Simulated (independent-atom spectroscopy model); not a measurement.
**Si3NiP4: spectra and optical constants from atomic data**

Aim: from the formula and density of Si3NiP4, work out its X-ray refractive index, its attenuation of X-rays, its electron mean free paths and its fluorescence spectrum.

Program: independent-atom spectroscopy model, version 2. Model: independent atoms, textbook formulas over atomic cross sections; no chemical shifts or fine structure; level and line energies, yields and scattering factors come from tables. All values are calculated, but those marked as tabulated.

## Step 1: The sample

| Quantity | Value |
| --- | --- |
| formula | Si3NiP4 |
| density | 3.217 g/cm³ (from a deposited cell) |
| molar mass | 266.84 g/mol |
| atoms per volume | 58.1 per nm³ |

```tsv
element	atoms (%)	mass (%)
Si	37.5	31.6
Ni	12.5	22.0
P	50.0	46.4
```

## Step 2: Optical constants in the X-ray range

Model: refractive index n = 1 - delta + i beta from Henke atomic scattering factors, independent atoms (rough under about 100 eV); 1/e length of the intensity, critical angle sqrt(2 delta) where beta is under 0.3 delta.

The inputs of this calculation:

```json
{
  "elements": ["Si", "Ni", "P"],
  "counts": [3, 1, 4],
  "density": 3.217,
  "photon_energy": [54.6, 57.6, 114.0, 183.3, 1253.6, 1740.0, 2293.2, 5340.0, 5414.7, 22162.9]
}
```

Units: density in g/cm³, photon_energy in eV.

## Step 3: Attenuation of hard X-rays

Model: mass attenuation by the mixture rule over the Elam, Ravel and Sieber tables (photoabsorption, coherent and incoherent scattering); narrow-beam half-value layer.

The inputs of this calculation:

```json
{
  "elements": ["Si", "Ni", "P"],
  "counts": [3, 1, 4],
  "density": 3.217,
  "photon_energy": [10, 14.0, 15, 19.6, 20, 50, 80, 122.0, 122.1, 150]
}
```

Units: density in g/cm³, photon_energy in keV.

## Step 4: Electron mean free paths

Model: electron mean free paths: inelastic by TPP-2M with the stated gap parameter, elastic and transport from Dirac partial-wave cross sections of free atoms, attenuation length as the inelastic path times 1 - 0.738 albedo.

The inputs of this calculation:

```json
{
  "elements": ["Si", "Ni", "P"],
  "counts": [3, 1, 4],
  "density": 3.217,
  "electron_energy": [278.0, 700.0, 1000.0, 1400.0, 3000.0, 7660.0, 8000.0, 10000.0],
  "valence_electrons": 42,
  "tpp_gap_parameter": 0.0
}
```

Units: density in g/cm³, electron_energy in eV, tpp_gap_parameter in eV.

## Step 5: XRF spectrum

Model: primary fluorescence of a thick sample under monochromatic X-rays (Sherman equation, cascade cross sections of xraylib); no secondary enhancement or detector response; lines over 1 keV and 0.3 percent, close pairs merged; depth is the 1/e depth of the way in and out.

The inputs of this calculation:

```json
{
  "elements": ["Si", "Ni", "P"],
  "counts": [3, 1, 4],
  "density": 3.217,
  "photon_energy": 59.54,
  "incidence_angle": 60,
  "take_off_angle": 40
}
```

Units: density in g/cm³, photon_energy in keV, incidence_angle in degrees, take_off_angle in degrees.

What does the calculation give? Wanted: free-electron plasmon energy; strongest fluorescence line; depth of that line.

**Answer**, as computed:

| quantity | value |
| --- | --- |
| δ, β at 22163 eV | 1.33e-06, 1.11e-08 |
| 1/e length at 22163 eV | 400 μm |
| critical angle there | 0.0935° |
| half-value layer at 10.00 and 150.0 keV | 0.0286 and 13.4 mm |
| inelastic path at 1000 eV | 2.19 nm |
| attenuation length there | 1.91 nm |
| free-electron plasmon energy | 20.5 eV |
| strongest fluorescence line | Ni Kα1+2, 7.472 keV |
| depth of that line | 24.5 μm |

In words: β rises between 1740 and 2293 eV, so an absorption edge lies between them. Absorption leads at 80.00 keV and Compton scattering from 122.0 keV on. At 1000 eV, 95 % of a signal at normal exit comes from the top 5.7 nm (three attenuation lengths). Above that the inelastic path grows about as energy to the power 0.82. With the gap parameter at zero the paths are too short if the compound is an insulator. The strongest feature of the fluorescence is Ni Kα1+2 at 7.472 keV. With 12 % of the atoms, Ni carries 100 % of the listed signal. Si and P show nothing within the model's range and threshold. Independent atoms give no chemical shifts, near-edge structure or detector effects.
